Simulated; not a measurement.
A relaxation computed with an electronic-structure code, from input to last step.

```yaml
crystal:
  lattice:
    - [4.4603565911, -2.003589992, 0.0034127418]
    - [4.4603565911, 2.003589992, 0.0034127418]
    - [-1.6802552093, 0.0, 5.3115128994]
  atoms:
    - { symbol: Ti, position: [0.0, 0.0, 0.5] }
    - { symbol: Ti, position: [0.33620983, 0.33620983, 0.1710382896] }
    - { symbol: Ti, position: [0.66379017, 0.66379017, 0.8289617104] }
    - { symbol: Ti, position: [0.3449273714, 0.3449273714, 0.6726292677] }
    - { symbol: Ti, position: [0.6550726286, 0.6550726286, 0.3273707323] }
    - { symbol: O, position: [0.1654196537, 0.1654196537, 0.3334755468] }
    - { symbol: O, position: [0.8345803463, 0.8345803463, 0.6665244532] }
    - { symbol: O, position: [0.1671219825, 0.1671219825, 0.8352006152] }
    - { symbol: O, position: [0.8328780175, 0.8328780175, 0.1647993848] }
    - { symbol: O, position: [0.5, 0.5, 0.0] }
basis:
  ecutwfc: 420
kpoints:
  mp_grid: { grid: [10, 10, 8] }
hamiltonian:
  xc: pbesol
scf:
  occupations: { method: gaussian, width: 0.1 }
output:
  forces: true
  stress: true
  eigenvalues: true
  write_density: true
  write_potential: true
  elf: true
  volumetric_format: npy
relax:
  adjacent_minimum: "off"
  f_tol: 0.01
  max_steps: 30
  cell: { stress_tol: 0.1, fix: [volume] }
```

```bash
dft run input.yaml --threads 2 --pin off --max-ram 5120MiB --backend cpu --events-out ev --progress --plain --runs-dir out
```

Computed with an electronic-structure code, DFT PBEsol, scalar-relativistic, plane waves, PAW.

The volume is held at 0.91 times that of the relaxed cell.

Of 5 frames 4 are shown, positions in Å and forces in eV/Å; the SCF threshold varies from step to step. Steps run on the plane waves of an earlier cell, with a Pulay correction in the pressure. The basis is chosen afresh for the last frame, the zero of the energies, and at times for earlier ones too; energy and pressure step there, also at an unchanged geometry.

```xyz
10
Lattice="4.4604 -2.0036 0.0034 4.4604 2.0036 0.0034 -1.6803 0.0000 5.3115" Properties=species:S:1:pos:R:3:forces:R:3 pbc="T T T" step=1 free_energy_over_end_meV_per_atom=1.05 pressure_GPa=25.03
Ti   -0.8401    0.0000    2.6558    0.0000    0.0000    0.0000
Ti    2.7118    0.0000    0.9108    0.0154    0.0000    0.0891
Ti    4.5286    0.0000    4.4076   -0.0154    0.0000   -0.0891
Ti    1.9468    0.0000    3.5750    0.0265    0.0000   -0.1195
Ti    5.2936    0.0000    1.7433   -0.0265    0.0000    0.1195
O     0.9153    0.0000    1.7724   -0.0787    0.0000   -0.1745
O     6.3251    0.0000    3.5459    0.0787    0.0000    0.1745
O     0.0875    0.0000    4.4373   -0.1822    0.0000    0.0999
O     7.1530    0.0000    0.8810    0.1822    0.0000   -0.0999
O     4.4604    0.0000    0.0034    0.0000    0.0000    0.0000
10
Lattice="4.4626 -2.0050 0.0032 4.4626 2.0050 0.0032 -1.6814 0.0000 5.3053" Properties=species:S:1:pos:R:3:forces:R:3 pbc="T T T" step=2 free_energy_over_end_meV_per_atom=0.39 pressure_GPa=24.57
Ti   -0.8407    0.0000    2.6526    0.0000    0.0000    0.0000
Ti    2.7149    0.0000    0.9124    0.0069    0.0000    0.0426
Ti    4.5288    0.0000    4.3992   -0.0069    0.0000   -0.0426
Ti    1.9433    0.0000    3.5684   -0.0173    0.0000   -0.0860
Ti    5.3005    0.0000    1.7432    0.0173    0.0000    0.0860
O     0.9120    0.0000    1.7614   -0.0570    0.0000   -0.1053
O     6.3318    0.0000    3.5502    0.0570    0.0000    0.1053
O     0.0799    0.0000    4.4371   -0.0800    0.0000    0.0489
O     7.1639    0.0000    0.8745    0.0800    0.0000   -0.0489
O     4.4626    0.0000    0.0032    0.0000    0.0000    0.0000
10
Lattice="4.4603 -2.0065 -0.0016 4.4603 2.0065 -0.0016 -1.6861 0.0000 5.3059" Properties=species:S:1:pos:R:3:forces:R:3 pbc="T T T" step=3 free_energy_over_end_meV_per_atom=0.01 pressure_GPa=23.91
Ti   -0.8431    0.0000    2.6530    0.0000    0.0000    0.0000
Ti    2.7142    0.0000    0.9121   -0.0014    0.0000   -0.0097
Ti    4.5202    0.0000    4.3907    0.0014    0.0000    0.0097
Ti    1.9300    0.0000    3.5598   -0.0252    0.0000   -0.0154
Ti    5.3044    0.0000    1.7430    0.0252    0.0000    0.0154
O     0.9017    0.0000    1.7442   -0.0036    0.0000   -0.0013
O     6.3327    0.0000    3.5586    0.0036    0.0000    0.0013
O     0.0673    0.0000    4.4415    0.0233    0.0000   -0.0047
O     7.1671    0.0000    0.8613   -0.0233    0.0000    0.0047
O     4.4603    0.0000   -0.0016    0.0000    0.0000    0.0000
10
Lattice="4.4607 -2.0064 -0.0006 4.4607 2.0064 -0.0006 -1.6852 0.0000 5.3051" Properties=species:S:1:pos:R:3:forces:R:3 pbc="T T T" step=5 free_energy_over_end_meV_per_atom=0.00 pressure_GPa=23.90
Ti   -0.8426    0.0000    2.6526    0.0000    0.0000    0.0000
Ti    2.7145    0.0000    0.9121    0.0081    0.0000   -0.0073
Ti    4.5217    0.0000    4.3918   -0.0081    0.0000    0.0073
Ti    1.9301    0.0000    3.5587   -0.0017    0.0000    0.0000
Ti    5.3061    0.0000    1.7452    0.0017    0.0000    0.0000
O     0.9016    0.0000    1.7431   -0.0017    0.0000    0.0013
O     6.3347    0.0000    3.5608    0.0017    0.0000   -0.0013
O     0.0695    0.0000    4.4407    0.0008    0.0000   -0.0044
O     7.1667    0.0000    0.8632   -0.0008    0.0000    0.0044
O     4.4607    0.0000   -0.0006    0.0000    0.0000    0.0000
```

Time: 3.4 min on 2 threads of Arm Neoverse V2 (shared host), peak memory 1.1 GiB.

Spin polarisation was left out, and a magnetic state may lie lower.